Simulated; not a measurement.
## InGaP2 under changes of volume

One of the cells (23.615 Å³/atom); the others are scaled copies at fixed shape and fractional positions:

```
CELL_PARAMETERS angstrom
2.02737 1.17050 6.63434
-2.02737 1.17050 6.63434
0.00000 -2.34101 6.63434
ATOMIC_POSITIONS crystal
In 0.49975 0.49975 0.49975
Ga 0.99978 0.99978 0.99978
P 0.37004 0.37004 0.37004
P 0.88043 0.88043 0.88043
```

The cell comes from a database or a generator and needn't be the stable form of this composition.

- Program: an electronic-structure code
- Functional: r2SCAN
- Potentials or basis: all-electron LAPW, scalar-relativistic
- Cutoff: 249 eV (chosen from the basis error)
- Basis error allowed: 0.002 eV/atom
- k mesh: 8 × 8 × 8
- Occupations: fermi-dirac, width 0.05 eV
- Spin: no spin polarisation

| volume (Å³/atom) | energy over the lowest point (meV/atom) | pressure (GPa) | gap on the mesh (eV) | largest force (eV/Å) |
| --- | --- | --- | --- | --- |
| 22.198 | 6.63 | 2.9 | 1.29 | 0.140 |
| 22.671 | 0.81 | 1.1 | 1.18 | 0.101 |
| 23.143 | 0.00 | -0.5 | 1.06 | 0.064 |
| 23.615 | 3.66 | -1.9 | 0.95 | 0.049 |
| 24.088 | ? | ? | ? | ? |
| 24.560 | 22.46 | -4.3 | 0.72 | 0.099 |
| 25.032 | 36.82 | -5.4 | 0.61 | 0.123 |

Q: What does the run at 24.088 Å³/atom give?

A: Energy over the lowest point 11.26 meV/atom; pressure -3.2 GPa; gap on the mesh 0.83 eV; largest force 0.074 eV/Å.

Worked out: A Birch-Murnaghan fit of order 3 (a polynomial in V^(-2/3)) to the other rows has its minimum at 22.99 Å³/atom with B0 = V·E''(V) = 76 GPa and B' = 4.5 at fixed shape and positions, which overstates the stiffness. It gives 11.29 meV/atom at 24.088 Å³/atom, against the run's 11.26, and -dE/dV = -3.2 GPa, against -3.2. A straight line through the other rows of the gap, of slope -5.69 eV per unit of ln V (its deformation potential), gives 0.83 eV, against the run's 0.83.

Energies are extrapolated to zero smearing.

Caveats: spin-orbit coupling is left out, which moves the levels of the heavy elements.

A mesh can miss the band edges.

Run times: 7 timed runs behind this (r2SCAN single point; inputs of 4 atoms) took 54 to 63 s of wall time each (median 56 s), on 2 threads of Intel Xeon at 2.7 GHz. Launch command: `dft run input.yaml --threads 2 --pin off --max-ram 6144MiB --backend cpu --events-out ev --progress --plain --runs-dir out`. The hosts were shared, and the program was a development build.
